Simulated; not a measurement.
**ZnO: enthalpy against pressure**

ZnO, F-43m, a = 4.549 Å. This isn't the usual stable structure of the compound. The program: PBEsol, PAW, 420 eV, Γ-centred 14×14×14 mesh on 2 atoms, Gaussian smearing 0.02 eV; no spin polarisation. Cell and atoms are relaxed at each pressure, and no other structure is tried; the real crystal is known to change phase within this range, so the rows at high pressure are metastable. y is the enthalpy over the state at zero pressure; there V0 = 11.767 Å³/atom. The pressures are the targets, met within 0.07 GPa.

| P (GPa) | y (eV/atom) |
| --- | --- |
| -3.0 | -0.2227 |
| 0.0 | 0.0000 |
| 3.0 | 0.2180 |
| 8.0 | 0.5726 |
| 15.0 | ? |
| 30.0 | 2.0315 |
| 60.0 | 3.8398 |

Fit y = c1 P + c2 P² + c3 P³ to the other rows, say what c1 and c2 mean, and predict the missing value.

Least squares on the rows shown. y = 0.073317 P − 0.00021819 P² + 1.0476×10⁻⁶ P³. Since dH/dP = V, c1 is V0: 0.073317 eV/GPa × 160.2 = 11.745 Å³ against 11.767; c2 = −V0/(2B0) gives B0 = 168 GPa, where a Birch–Murnaghan fit to the volumes of the same runs (not shown) gives 145 GPa: a cubic over this range folds the higher terms into c2. At P = 15.0 the fit asked for gives 1.0542 eV/atom. The run gave 1.0529 eV/atom, so the fit is 0.0013 eV/atom too high, 0.032 % of the span of the series, against an rms of 0.0004 eV/atom on the fitted rows. With a term in P⁴ added, a fit to the same known rows predicts 1.0525 eV/atom, so most of the miss is curvature that the known rows already hold.

Cost: 14 of the runs behind this (inputs of 2 atoms) took 6.2 to 34 s of wall time each (median 16 s), on one thread (processor not recorded). Of these: PBEsol cell relaxation, 26 s. Launch command: `dft run input.yaml --threads 1 --pin off --max-ram 1331MiB --backend cpu --events-out ev --progress --plain --runs-dir out`. The program was a development build.
